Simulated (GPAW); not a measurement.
# CuCl (R3m) in GPAW: settings compared, part 2 of 2

GPAW 26.7.0.

## Step 4: Dielectric tensor, PBE+U

File run.py:

```python
import numpy as np
from ase import Atoms
from ase.dft.bandgap import bandgap
from ase.io import write
from gpaw import GPAW, PW
from gpaw.response.df import DielectricFunction

atoms = Atoms(['Cu', 'Cl'],
              cell=[[1.9171589926, 1.1068722605, 3.0685595079],
                    [-1.9171589926, 1.1068722605, 3.0685595079],
                    [0.0, -2.2137445209, 3.0685595079]],
              scaled_positions=[[0.987294, 0.987294, 0.987294],
                                [0.245706, 0.245706, 0.245706]],
              pbc=True)

calc = GPAW(mode=PW(500),
            xc='PBE',
            kpts={'size': (7, 7, 7), 'gamma': True},
            occupations={'name': 'fermi-dirac', 'width': 0.001},
            setups={'Cu': ':d,4.0'},
            nbands=19,
            convergence={'density': 1e-06},
            maxiter=150,
            txt='gpaw.txt')
atoms.calc = calc
energy = atoms.get_potential_energy()
calc.write('gs.gpw')
write('result.traj', atoms)
print(f'Energy: {energy:.6f} eV')
print('Fermi level:', round(calc.get_fermi_level(), 4), 'eV')
print(f'Gap: {bandgap(calc)[0]:.4f} eV, direct: {bandgap(calc, direct=True)[0]:.4f} eV')

for size in [(15, 15, 15)]:
    name = 'x'.join(str(n) for n in size)
    dense = calc.fixed_density(kpts={'size': size, 'gamma': True},
                               nbands=35, convergence={'bands': 29, 'eigenstates': 1e-7},
                               update_fermi_level=True, txt=f'dense-{name}.txt')
    dense.write(f'{name}.gpw', mode='all')
    df = DielectricFunction(f'{name}.gpw', frequencies=np.array([0.0]), hilbert=False, eta=0.001,
                            ecut=80, nbands=29, intraband=False, txt=f'df-{name}.txt')
    for xc in ['RPA']:
        for direction in ['x', 'y', 'z', [0, 1, 1], [1, 0, 1], [1, 1, 0]]:
            e0, e = df.get_macroscopic_dielectric_constant(xc=xc, direction=direction)
            print(f'{name} {xc} {direction}: {e0:.4f} without, {e:.4f} with local fields')
```

Potentials or basis: GPAW PAW data sets (gpaw-data 1.2.1), pw.

The run is started by

```bash
OMP_NUM_THREADS=1 python run.py
```

gpaw.txt:

```text
__  _  _
 | _ |_)|_||  |
 |__||  | ||/\| - 26.7.0

Input parameters:
  mode=PW(ecut=500.0),
  convergence={'density': 1e-06},
  kpts=MonkhorstPack(size=(7, 7, 7), gamma=True),
  maxiter=150,
  nbands=19,
  occupations=Occupations(name='fermi-dirac', width=0.001),
  setups={'Cu': ':d,4.0'},
  xc=XC(name='PBE')

Diagonalizing LCAO Hamiltonian
Converting LCAO to pw mode

       Cu

       Cl

Atoms  # Å, Bohr magnetons
|   | symbol |         x |        y |        z |    initial magnetic moments |
|---|--------|-----------|----------|----------|-----------------------------|
| 0 |     Cu | -0.000000 | 0.000000 | 9.088711 | ( 0.0000,  0.0000,  0.0000) |
| 1 |     Cl |  0.000000 | 0.000000 | 2.261890 | ( 0.0000,  0.0000,  0.0000) |

Unit cell  # Å
| periodic |         x |         y |        z |  lengths |    angles |
|----------|-----------|-----------|----------|----------|-----------|
|      yes |  1.917159 |  1.106872 | 3.068560 | 3.783744 | 60.886275 |
|      yes | -1.917159 |  1.106872 | 3.068560 | 3.783744 | 60.886275 |
|      yes |  0.000000 | -2.213745 | 3.068560 | 3.783744 | 60.886275 |

Number of symmetries: 6
Symmetry operations  # r_c * U_cc + t_c -> r_c
|   | kind |            matrix            |
|---|------|------------------------------|
| 0 |  E   |  1, 0, 0,  0, 1, 0,  0, 0, 1 |
| 1 |  σ   |  1, 0, 0,  0, 0, 1,  0, 1, 0 |
| 2 |  σ   |  0, 1, 0,  1, 0, 0,  0, 0, 1 |
| 3 |  C3  |  0, 1, 0,  0, 0, 1,  1, 0, 0 |
[... 111 lines left out ...]
  Pratt-step length: 0.05
  Maximum mixing coefficient: 0.75
  Old densities: 10
  SVD Regularization: 0.005
  Good broyden scale: 1.0
  Trust region scale: 1.0
  Backstep threshold: 4.0
  History deletion threshold: 6.0
  Fourier metric: weight=20.0, sigma=0.015

occupation numbers:
  Fermi-Dirac:
    width: 0.0010  # eV

poisson solver:
  ecut: 4000.0  # eV

xc functional:
  name: PBE with 2 nearest neighbor stencil

convergence criteria:
- Maximum integral of absolute [dens]ity change: 1e-06 electrons / valence electron
- Maximum [total energy] change in last 3 cyles: 0.0005 eV / valence electron
- Maximum integral of absolute [eigenst]ate change: 4e-08 eV^2 / valence electron
maximum number of iterations: 150

SCF iterations
|iter     | |      energy | eigst |  dens |
|---------|-|-------------|-------|-------|
|iter:   1| |   -6.239443 | -0.21 |       |
|iter:   2| |   -6.239314 | -1.78 | -1.50 |
|iter:   3| |   -6.200540 | -2.52 | -1.53 |
|iter:   4| |   -6.201999 | -2.92 | -1.97 |
|iter:   5| |   -6.197262c| -3.46 | -2.25 |
|iter:   6| |   -6.197395c| -4.80 | -2.56 |
|iter:   7| |   -6.197400c| -6.61 | -3.47 |
|iter:   8| |   -6.197402c| -7.37 | -3.81 |
|iter:   9| |   -6.197402c| -8.43c| -5.23 |
|iter:  10| |   -6.197402c| -8.86c| -5.62 |
|iter:  11| |   -6.197402c| -9.49c| -6.51c|

Converged in 11 steps
Energy contributions relative to reference atoms: (reference = -57576.401237)

Energy contributions:
  Kinetic:          22.973949
  Coulomb:         -20.676263
  Zero:             -0.056674
  External:          0.000000
  Xc:               -8.438414
  Entropy:          -0.000000
  Spinorbit:         0.000000
  ----------------------------
  Free energy:      -6.197402
  Extrapolated:     -6.197402

dipole moment: (0.000000, 0.000000, 12.859585)  # |e|*Ang

Fermi level: 4.270
Eigenvalues  # (at kpt = [0.000, 0.000, 0.000])
| band index |      eig [eV] | occ [0-2] |
|------------|---------------|-----------|
|          0 |       -12.630 |     2.000 |
|          1 |        -0.892 |     2.000 |
|          2 |        -0.892 |     2.000 |
|          3 |        -0.660 |     2.000 |
|          4 |         1.958 |     2.000 |
|          5 |         1.958 |     2.000 |
[... 9 lines left out ...]
|         15 |        17.389 |     0.000 |
|         16 |        19.081 |     0.000 |
|        ... |               |           |
|         18 |        19.119 |     0.000 |

Gap: 1.380 eV
Transition (v -> c):
  (s=0, k=0, n=8, [0.00, 0.00, 0.00]) -> (s=0, k=0, n=9, [0.00, 0.00, 0.00])
No difference between direct/indirect transitions
# Writing to gs.gpw (mode='')
```

df-15x15x15.txt:

```text
FrequencyGridDescriptor(from 0.000 to 0.000 eV, 1 points)
FrequencyGridDescriptor(from 0.000 to 0.000 eV, 1 points)

Calculating chi0 body with:
    Ground state adapter containing:
    Number of spins: 1
    Number of kpoints: 3375
    Number of irreducible kpoints: 344
    Number of completely occupied states: 9
    Number of partially occupied states: 9

    Linear response parametrization:
    q_c: [0.0, 0.0, 0.0]
    Number of frequency points: 1
    Planewave cutoff: 80.0
    Number of bands: 29
    Number of planewaves: 59
    Broadening (eta): 0.001

Integrating chi0 body.

Symmetries of q_c:
    Direct symmetries (Uq -> q): 6
    Indirect symmetries (TUq -> q): 6
In total 12 allowed symmetries.

Integral kind: response function

Calculating chi0 optical extensions with:
    Ground state adapter containing:
    Number of spins: 1
    Number of kpoints: 3375
    Number of irreducible kpoints: 344
    Number of completely occupied states: 9
    Number of partially occupied states: 9

    Linear response parametrization:
    Number of frequency points: 1
    Planewave cutoff: 80.0
    Number of bands: 29
    Number of planewaves: 59
    Broadening (eta): 0.001
Integrating chi0 head and wings.

Symmetries of q_c:
    Direct symmetries (Uq -> q): 6
    Indirect symmetries (TUq -> q): 6
In total 12 allowed symmetries.

Integral kind: response function wings

Finished calculating chi0
```

Run time: 3 min. Hardware: 1 thread of Arm Neoverse V1, shared host; peak memory 0.56 GiB.

What came out:

| Quantity | Value |
| --- | --- |
| Free energy | -6.1974 eV |
| Band gap on the k mesh | 1.38 eV, direct |
| Electronic dielectric tensor (diagonal) | 3.99, 3.99, 3.81 |

Electronic dielectric tensor:
```
3.99 0.00 0.00
0.00 3.99 0.00
0.00 0.00 3.81
```

Caveat: the long-wavelength limit can be off by several per cent where d states take part; response on these states lacks terms of the Hamiltonian; an odd mesh through Γ misses points on the zone boundary, where band edges often lie.

## Step 5: Dielectric tensor, PBE+U

Changes to run.py since step 4:

```diff
@@ -19,3 +19,3 @@
             occupations={'name': 'fermi-dirac', 'width': 0.001},
-            setups={'Cu': ':d,4.0'},
+            setups={'Cu': ':d,6.0'},
             nbands=19,
```

Potentials or basis: GPAW PAW data sets (gpaw-data 1.2.1), pw.

The run is started by

```bash
OMP_NUM_THREADS=1 python run.py
```

gpaw.txt:

```text
__  _  _
 | _ |_)|_||  |
 |__||  | ||/\| - 26.7.0

Input parameters:
  mode=PW(ecut=500.0),
  convergence={'density': 1e-06},
  kpts=MonkhorstPack(size=(7, 7, 7), gamma=True),
  maxiter=150,
  nbands=19,
  occupations=Occupations(name='fermi-dirac', width=0.001),
  setups={'Cu': ':d,6.0'},
  xc=XC(name='PBE')

Diagonalizing LCAO Hamiltonian
Converting LCAO to pw mode

       Cu

       Cl

Atoms  # Å, Bohr magnetons
|   | symbol |         x |        y |        z |    initial magnetic moments |
|---|--------|-----------|----------|----------|-----------------------------|
| 0 |     Cu | -0.000000 | 0.000000 | 9.088711 | ( 0.0000,  0.0000,  0.0000) |
| 1 |     Cl |  0.000000 | 0.000000 | 2.261890 | ( 0.0000,  0.0000,  0.0000) |

Unit cell  # Å
| periodic |         x |         y |        z |  lengths |    angles |
|----------|-----------|-----------|----------|----------|-----------|
|      yes |  1.917159 |  1.106872 | 3.068560 | 3.783744 | 60.886275 |
|      yes | -1.917159 |  1.106872 | 3.068560 | 3.783744 | 60.886275 |
|      yes |  0.000000 | -2.213745 | 3.068560 | 3.783744 | 60.886275 |

Number of symmetries: 6
Symmetry operations  # r_c * U_cc + t_c -> r_c
|   | kind |            matrix            |
|---|------|------------------------------|
| 0 |  E   |  1, 0, 0,  0, 1, 0,  0, 0, 1 |
| 1 |  σ   |  1, 0, 0,  0, 0, 1,  0, 1, 0 |
| 2 |  σ   |  0, 1, 0,  1, 0, 0,  0, 0, 1 |
| 3 |  C3  |  0, 1, 0,  0, 0, 1,  1, 0, 0 |
[... 111 lines left out ...]
  Pratt-step length: 0.05
  Maximum mixing coefficient: 0.75
  Old densities: 10
  SVD Regularization: 0.005
  Good broyden scale: 1.0
  Trust region scale: 1.0
  Backstep threshold: 4.0
  History deletion threshold: 6.0
  Fourier metric: weight=20.0, sigma=0.015

occupation numbers:
  Fermi-Dirac:
    width: 0.0010  # eV

poisson solver:
  ecut: 4000.0  # eV

xc functional:
  name: PBE with 2 nearest neighbor stencil

convergence criteria:
- Maximum integral of absolute [dens]ity change: 1e-06 electrons / valence electron
- Maximum [total energy] change in last 3 cyles: 0.0005 eV / valence electron
- Maximum integral of absolute [eigenst]ate change: 4e-08 eV^2 / valence electron
maximum number of iterations: 150

SCF iterations
|iter     | |      energy | eigst |  dens |
|---------|-|-------------|-------|-------|
|iter:   1| |   -6.342256 | -0.33 |       |
|iter:   2| |   -6.327188 | -1.97 | -1.41 |
|iter:   3| |   -6.260205 | -2.58 | -1.46 |
|iter:   4| |   -6.261679 | -3.80 | -1.98 |
|iter:   5| |   -6.262202c| -4.26 | -2.35 |
|iter:   6| |   -6.262153c| -5.29 | -3.17 |
|iter:   7| |   -6.262158c| -6.79 | -3.52 |
|iter:   8| |   -6.262160c| -7.18 | -3.87 |
|iter:   9| |   -6.262160c| -8.29c| -5.27 |
|iter:  10| |   -6.262160c| -8.70c| -5.62 |
|iter:  11| |   -6.262160c| -9.43c| -6.53c|

Converged in 11 steps
Energy contributions relative to reference atoms: (reference = -57576.401237)

Energy contributions:
  Kinetic:          31.717415
  Coulomb:         -28.169900
  Zero:             -0.096130
  External:          0.000000
  Xc:               -9.713545
  Entropy:          -0.000000
  Spinorbit:         0.000000
  ----------------------------
  Free energy:      -6.262160
  Extrapolated:     -6.262160

dipole moment: (0.000000, 0.000000, 12.747106)  # |e|*Ang

Fermi level: 3.911
Eigenvalues  # (at kpt = [0.000, 0.000, 0.000])
| band index |      eig [eV] | occ [0-2] |
|------------|---------------|-----------|
|          0 |       -12.625 |     2.000 |
|          1 |        -1.094 |     2.000 |
|          2 |        -1.094 |     2.000 |
|          3 |        -0.869 |     2.000 |
|          4 |         1.414 |     2.000 |
|          5 |         1.414 |     2.000 |
[... 9 lines left out ...]
|         15 |        17.441 |     0.000 |
|         16 |        19.073 |     0.000 |
|        ... |               |           |
|         18 |        19.108 |     0.000 |

Gap: 1.805 eV
Transition (v -> c):
  (s=0, k=0, n=8, [0.00, 0.00, 0.00]) -> (s=0, k=0, n=9, [0.00, 0.00, 0.00])
No difference between direct/indirect transitions
# Writing to gs.gpw (mode='')
```

df-15x15x15.txt:

```text
FrequencyGridDescriptor(from 0.000 to 0.000 eV, 1 points)
FrequencyGridDescriptor(from 0.000 to 0.000 eV, 1 points)

Calculating chi0 body with:
    Ground state adapter containing:
    Number of spins: 1
    Number of kpoints: 3375
    Number of irreducible kpoints: 344
    Number of completely occupied states: 9
    Number of partially occupied states: 9

    Linear response parametrization:
    q_c: [0.0, 0.0, 0.0]
    Number of frequency points: 1
    Planewave cutoff: 80.0
    Number of bands: 29
    Number of planewaves: 59
    Broadening (eta): 0.001

Integrating chi0 body.

Symmetries of q_c:
    Direct symmetries (Uq -> q): 6
    Indirect symmetries (TUq -> q): 6
In total 12 allowed symmetries.

Integral kind: response function

Calculating chi0 optical extensions with:
    Ground state adapter containing:
    Number of spins: 1
    Number of kpoints: 3375
    Number of irreducible kpoints: 344
    Number of completely occupied states: 9
    Number of partially occupied states: 9

    Linear response parametrization:
    Number of frequency points: 1
    Planewave cutoff: 80.0
    Number of bands: 29
    Number of planewaves: 59
    Broadening (eta): 0.001
Integrating chi0 head and wings.

Symmetries of q_c:
    Direct symmetries (Uq -> q): 6
    Indirect symmetries (TUq -> q): 6
In total 12 allowed symmetries.

Integral kind: response function wings

Finished calculating chi0
```

It took 3 min on 1 thread of Arm Neoverse V1, shared host; peak memory 0.56 GiB.

What came out:

```
Free energy                             : -6.2622 eV
Band gap on the k mesh                  : 1.81 eV, direct
Electronic dielectric tensor (diagonal) : 3.70, 3.70, 3.56
```

Electronic dielectric tensor:
```
3.70 0.00 0.00
0.00 3.70 0.00
0.00 0.00 3.56
```

Caveat: the long-wavelength limit can be off by several per cent where d states take part; response on these states lacks terms of the Hamiltonian; an odd mesh through Γ misses points on the zone boundary, where band edges often lie.

## Step 6: Summary

| level | U | gap on the mesh (eV) |
| --- | --- | --- |
| PBE | - | 0.54 |
| PBE+U | Cu d U = 2.0 eV | 0.96 |
| PBE+U | Cu d U = 4.0 eV | 1.38 |
| PBE+U | Cu d U = 6.0 eV | 1.81 |

Alike in all rows: task dielectric tensor; potentials or basis GPAW PAW data sets (gpaw-data 1.2.1), pw; no spin polarisation; cell as given; k mesh 7 × 7 × 7; cutoff (eV) 500; smearing fermi-dirac 0.001 eV.

On the cell as given the gap runs from 0.54 eV (PBE) to 1.81 eV (PBE+U).

Caveats: the long-wavelength limit can be off by several per cent where d states take part; an odd mesh through Γ misses points on the zone boundary, where band edges often lie; response on these states lacks terms of the Hamiltonian (some runs); the gap is small at this level, which inflates the dielectric constant (some runs).

Absolute energies hang on the potentials; compare differences alone.
